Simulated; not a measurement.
**Two inputs for TaNO**

Cell: an entry of the Crystallography Open Database (COD), taken as it stands.

```cif
data_TaNO
_symmetry_space_group_name_H-M 'C2/m'
_symmetry_Int_Tables_number 12
_cell_length_a 12.9862
_cell_length_b 3.8909
_cell_length_c 6.7254
_cell_angle_alpha 90.000
_cell_angle_beta 107.413
_cell_angle_gamma 90.000
loop_
_atom_site_label
_atom_site_type_symbol
_atom_site_symmetry_multiplicity
_atom_site_Wyckoff_symbol
_atom_site_fract_x
_atom_site_fract_y
_atom_site_fract_z
Ta1 Ta 4 i 0.6024 0.0000 0.2063
Ta3 Ta 4 i 0.3110 0.0000 0.1942
N5 N 4 i 0.7586 0.0000 0.1475
N7 N 4 i 0.4458 0.0000 0.1372
O9 O 4 i 0.1347 0.0000 0.2109
O11 O 4 i 0.3586 0.0000 0.4931
```

One atom of each set is listed; the run and its k-mesh use a cell of 12 atoms with edges of 6.78, 6.78, 6.73 Å.

Reference run. Computed with an electronic-structure code: DFT, PBE, plane waves and PAW (field gradients read without the response of the frozen cores, which leaves them typically 4 to 6 % off), scalar-relativistic, 420 eV cutoff, Γ-centred 7×7×4 k-points, Fermi–Dirac smearing 0.02 eV.

Task: The input is changed as follows: `hamiltonian.hubbard`: not typed → {sites: [{species: Ta, l: d, u_eff: 1.0}], double_counting: amf}. What happens to V_zz (10²¹ V/m²) and η?

Result: 

```
site  V_zz reference  η reference  V_zz changed  η changed
 Ta1           -6.87         0.31         -6.95       0.28
 Ta3           12.29         0.65         12.44       0.61
  N5           -0.52         0.19         -0.50       0.23
  N7           -2.02         0.75         -1.93       0.75
  O9           -2.86         0.93         -2.95       0.91
 O11            1.43         0.38          1.57       0.39
```

The largest change of V_zz is on Ta3, from 12.29 to 12.44. In per cent, |V_zz| changes by +1 on Ta, -4 to -3 on N, +3 to +10 on O (all sites that start above 0.5). SCF iterations: 9 and 12.

On the reference run: At this cell the principal stresses reach 7 GPa in size with PBE, which can matter for small gradients. The largest force is 0.5 eV/Å, so the atoms aren't at the calculated equilibrium and relaxing them would move these values. Without spin–orbit coupling the gradients at and beside Ta can be off by some per cent, at some sites by more.

Run times: of two timed runs behind this (inputs of 12 atoms), the shorter took 35 s of wall time and the longer 51 s, on one thread of Intel Xeon Platinum 8488C (Sapphire Rapids). Launch command: `dft run input.yaml --threads 1 --pin off --max-ram 3072MiB --backend cpu --events-out ev --progress --plain --runs-dir out`. The hosts were shared, so the times are rough. The program was a development build.
